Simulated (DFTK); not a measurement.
# HfOs (Pm-3m) in DFTK: reference runs

Reference runs on HfOs: the cell as given and a disturbed copy.

Everything below comes from runs of DFTK 0.8.2. Logs are shortened: lines on timing, memory, paths and dates and some standing lists are left out, and cuts for length are marked.

## (1) The structure

Symmetry: Pm-3m, No. 221, cubic system. The conventional cell has a = 3.239 Å, b = 3.239 Å, c = 3.239 Å, α = 90.00°, β = 90.00°, γ = 90.00°. Around Os (site symmetry m-3m) lie 8 Hf at 2.81 Å. Hf (site symmetry m-3m) has 8 Os at 2.81 Å as nearest neighbours.

## (2) Single point, PBE

run.jl

```julia
using DFTK
using PseudoPotentialData
using Unitful, UnitfulAtomic
using LinearAlgebra, Printf
include("save.jl")
disable_threading()

# lattice vectors are the columns
lattice = austrip(1u"Å") * [         3.239            0.0            0.0;
                      0.0          3.239            0.0;
                      0.0            0.0          3.239]
symbols   = [:Os, :Hf]
positions = [[0.5, 0.5, 0.5],
             [0.0, 0.0, 0.0]]
pseudopotentials = PseudoFamily("dojo.nc.sr.pbe.v0_4_1.standard.upf")
elements = Dict(s => ElementPsp(s, pseudopotentials) for s in unique(symbols))
atoms    = [elements[s] for s in symbols]

build_model(lattice, positions; symmetries=true) =
    model_DFT(lattice, atoms, positions;
              functionals=PBE(),
              temperature=austrip(0.05u"eV"),
              smearing=Smearing.FermiDirac(),
              symmetries)
Ecut  = 37.0  # hartree
kgrid = [8, 8, 8]
tol   = 1e-6
to_GPa = ustrip(uconvert(u"GPa", 1u"hartree/bohr^3"))

model = build_model(lattice, positions)
basis = PlaneWaveBasis(model; Ecut, kgrid)
display(basis)
scfres = self_consistent_field(basis;
                               tol,
                               nbandsalg=AdaptiveBands(model; n_bands_converge=19))
display(scfres.energies)
@printf "Fermi level: %.6f eV\n" ustrip(auconvert(u"eV", something(scfres.εF, NaN)))
forces = compute_forces_cart(scfres)
println("Forces (eV/Å)")
for (s, f) in zip(symbols, forces)
    @printf "%-3s %12.6f %12.6f %12.6f\n" s ustrip.(auconvert.(u"eV/Å", f))...
end
stress = compute_stresses_cart(scfres)
println("Stress (GPa)")
display(round.(stress * to_GPa; digits=4))
println("Levels at the first k-point (eV): ", round.(ustrip.(auconvert.(u"eV", scfres.eigenvalues[1][1:scfres.n_bands_converge])); digits=4))
save_scf!(scfres; forces, stress)
```

Potentials or basis: dojo.nc.sr.pbe.v0_4_1.standard.upf (PBE).

Launch:

```sh
$ julia --threads=1 run.jl  # save.jl only writes the numbers to a file and isn't shown; printed stress counts tension as positive; times include loading and compiling
```

Standard output:

```text
PlaneWaveBasis discretization:

    Ecut                 : 37.0 Ha
    fft_size             : (36, 36, 36), 46656 total points
    kgrid                : MonkhorstPack([8, 8, 8])
    num.   red. kpoints  : 512
    num. irred. kpoints  : 35

    Discretized Model(gga_x_pbe+gga_c_pbe, 3D):
        lattice (in Bohr)    : [6.12082   , 0         , 0         ]
                               [0         , 6.12082   , 0         ]
                               [0         , 0         , 6.12082   ]
        unit cell volume     : 229.31 Bohr³

        atoms                : HfOs
        pseudopot. family    : PseudoFamily("dojo.nc.sr.pbe.v0_4_1.standard.upf")

        num. electrons       : 28
        spin polarization    : none
        temperature          : 0.0018375 Ha
        smearing             : DFTK.Smearing.FermiDirac()

        terms                : Kinetic()
                               AtomicLocal()
                               AtomicNonlocal()
                               Ewald(nothing)
                               PspCorrection()
                               Hartree()
                               Xc(gga_x_pbe, gga_c_pbe)
                               Entropy()
n     Energy            log10(ΔE)   log10(Δρ)   Diag   Δtime
---   ---------------   ---------   ---------   ----   ------
  1   -157.6429084046                   -0.83    5.8    6.99s
  2   -157.6490944234       -2.21       -1.13    1.0    3.16s
  3   -157.6522702118       -2.50       -2.02    3.1    3.90s
  4   -157.6522943846       -4.62       -2.67    1.8    2.41s
  5   -157.6522976878       -5.48       -3.32    2.5    3.58s
  6   -157.6522978501       -6.79       -4.18    2.2    3.59s
  7   -157.6522978572       -8.15       -4.62    3.3    4.12s
  8   -157.6522978578       -9.21       -5.35    2.0    3.18s
  9   -157.6522978578      -10.56       -5.88    2.5    3.64s
 10   -157.6522978578      -11.96       -6.70    2.7    3.52s
Energy breakdown (in Ha):
    Kinetic             42.5377078
    AtomicLocal         -81.7645779
    AtomicNonlocal      8.3558202
    Ewald               -117.8650668
    PspCorrection       5.8639134
    Hartree             20.1826291
    Xc                  -34.9626336
    Entropy             -0.0000901

    total               -157.652297857817
Fermi level: 14.857407 eV
Forces (eV/Å)
Os      0.000000     0.000000     0.000000
Hf      0.000000     0.000000     0.000000
Stress (GPa)
3×3 StaticArraysCore.SMatrix{3, 3, Float64, 9} with indices SOneTo(3)×SOneTo(3):
 -4.3044   0.0      0.0
  0.0     -4.3044   0.0
  0.0      0.0     -4.3044
Levels at the first k-point (eV): [-71.3776, -47.013, -30.722, -30.722, -30.722, -15.5595, -15.5595, -15.5595, 5.7095, 9.4073, 9.4073, 13.1386, 13.1386, 13.1386, 17.2583, 17.2583, 20.8158, 20.8158, 20.8158]
```

Wall time 1.7 min (1 thread of Intel Xeon Platinum 8488C (Sapphire Rapids), shared host); peak memory 1.8 GiB.

Results:

- Free energy: -4289.9376 eV
- Pressure: 4.3 GPa
- Band gap on the k mesh: none (metal or under the smearing width)

Spin-orbit coupling is left out, which matters for the levels of Hf, Os.

## (3) Single point, PBE (atoms moved at random, drawn with an rms of 0.05 Å)

Changes to run.jl since step 2:

```diff
@@ -12,4 +12,4 @@
 symbols   = [:Os, :Hf]
-positions = [[0.5, 0.5, 0.5],
-             [0.0, 0.0, 0.0]]
+positions = [[0.502244, 0.491797, 0.49271],
+             [-0.005077, -0.006694, -0.009088]]
 pseudopotentials = PseudoFamily("dojo.nc.sr.pbe.v0_4_1.standard.upf")
```

Potentials or basis: dojo.nc.sr.pbe.v0_4_1.standard.upf (PBE).

Launch:

```sh
$ julia --threads=1 run.jl  # save.jl only writes the numbers to a file and isn't shown; printed stress counts tension as positive; times include loading and compiling
```

Standard output:

```text
PlaneWaveBasis discretization:

    Ecut                 : 37.0 Ha
    fft_size             : (36, 36, 36), 46656 total points
    kgrid                : MonkhorstPack([8, 8, 8])
    num.   red. kpoints  : 512
    num. irred. kpoints  : 512

    Discretized Model(gga_x_pbe+gga_c_pbe, 3D):
        lattice (in Bohr)    : [6.12082   , 0         , 0         ]
                               [0         , 6.12082   , 0         ]
                               [0         , 0         , 6.12082   ]
        unit cell volume     : 229.31 Bohr³

        atoms                : HfOs
        pseudopot. family    : PseudoFamily("dojo.nc.sr.pbe.v0_4_1.standard.upf")

        num. electrons       : 28
        spin polarization    : none
        temperature          : 0.0018375 Ha
        smearing             : DFTK.Smearing.FermiDirac()

        terms                : Kinetic()
                               AtomicLocal()
                               AtomicNonlocal()
                               Ewald(nothing)
                               PspCorrection()
                               Hartree()
                               Xc(gga_x_pbe, gga_c_pbe)
                               Entropy()
n     Energy            log10(ΔE)   log10(Δρ)   Diag   Δtime
---   ---------------   ---------   ---------   ----   ------
  1   -157.6428893366                   -0.83    4.6    60.6s
  2   -157.6491043485       -2.21       -1.13    1.0    31.2s
  3   -157.6521751696       -2.51       -2.02    3.2    45.4s
  4   -157.6521974028       -4.65       -2.65    1.7    34.1s
  5   -157.6522006678       -5.49       -3.30    2.6    41.0s
  6   -157.6522008276       -6.80       -4.10    2.2    41.1s
  7   -157.6522008379       -7.99       -4.59    3.0    49.1s
  8   -157.6522008346   +   -8.48       -5.24    2.0    35.4s
  9   -157.6522008347      -10.33       -5.79    2.5    41.1s
 10   -157.6522008347      -11.71       -6.41    2.5    41.5s
Energy breakdown (in Ha):
    Kinetic             42.5384158
    AtomicLocal         -81.7726753
    AtomicNonlocal      8.3558577
    Ewald               -117.8611840
    PspCorrection       5.8639134
    Hartree             20.1863727
    Xc                  -34.9628109
    Entropy             -0.0000902

    total               -157.652200834668
Fermi level: 14.857391 eV
Forces (eV/Å)
Os     -0.202045     0.041675    -0.049662
Hf      0.201911    -0.041648     0.049625
Stress (GPa)
3×3 StaticArraysCore.SMatrix{3, 3, Float64, 9} with indices SOneTo(3)×SOneTo(3):
 -4.3407   0.0108  -0.0129
  0.0108  -4.3583   0.0027
 -0.0129   0.0027  -4.358
Levels at the first k-point (eV): [-71.3777, -47.0125, -30.7223, -30.7222, -30.722, -15.5594, -15.5592, -15.5591, 5.7098, 9.4059, 9.4085, 13.1362, 13.1397, 13.1398, 17.2506, 17.2596, 20.8112, 20.8112, 20.8179]
```

Run time: 20 min. Hardware: 1 thread of Intel Xeon Platinum 8488C (Sapphire Rapids), shared host; peak memory 7.6 GiB.

What came out:

```yaml
Free_energy: -4289.9349 eV
Pressure: 4.4 GPa
Largest_force: 0.212 eV/Å
Band_gap_on_the_k_mesh: none (metal or under the smearing width)
```

Forces on the atoms (eV/Å):
```
Os  -0.202  0.042 -0.050
Hf   0.202 -0.042  0.050
```

Spin-orbit coupling is left out, which matters for the levels of Hf, Os.
